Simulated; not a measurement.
Input of a run:

The input input.yaml:

```yaml
crystal:
  lattice:
    - [3.81369522, 0.0, 0.0]
    - [0.0, 3.81369522, 0.0]
    - [0.0, 0.0, 4.8869133]
  atoms:
    - { symbol: Sn, position: [0.5, 0.0, 0.76462614] }
    - { symbol: Sn, position: [0.0, 0.5, 0.23537386] }
    - { symbol: O, position: [0.0, 0.0, 0.0] }
    - { symbol: O, position: [0.5, 0.5, 0.0] }
hamiltonian:
  xc: pbesol
  pseudopotentials: { kind: paw }
kpoints:
  mp_grid: { grid: [7, 7, 6] }
scf:
  occupations: { method: fermi_dirac, width: 0.05 }
output:
  forces: true
  stress: true
  eigenvalues: true
relax:
  f_tol: 0.01
  max_steps: 40
  cell: { stress_tol: 0.05, p_target: 30.0 }
```

Potentials or basis: built-in PAW.

Run with:

```console
$ dft run input.yaml --threads 2 --pin off --max-ram 5632MiB --backend cpu --events-out ev --progress --plain --runs-dir out
```

(1) Estimate the space group after relaxing (to 0.05 Å).

(2) Predict the relaxed volume.

(3) Predict the relaxed cell.

(4) What does it give for the band gap on the k mesh?

Answers

(1) P4/nmm (No. 129).

(2) 12.70 Å³/atom.

(3) a = 3.557 Å, b = 3.557 Å, c = 4.016 Å, α = 90.00°, β = 90.00°, γ = 90.00°.

(4) none (metal or under the smearing width).

Caveat: the volume moved by over 15 %; the pressure holds a Pulay correction of +0.7 GPa for the finite cutoff; the PAW data sets come from PBE, with cores solved anew for the run's functional, which leaves a small shift of forces and pressure.

Timing: the PBEsol cell relaxation behind this (4 atoms in its input) took 17 s of wall time on 2 threads of AMD EPYC 7R43 (Zen 3), with a peak memory of 0.44 GiB. The host was shared, so the time is rough. The program was a development build.
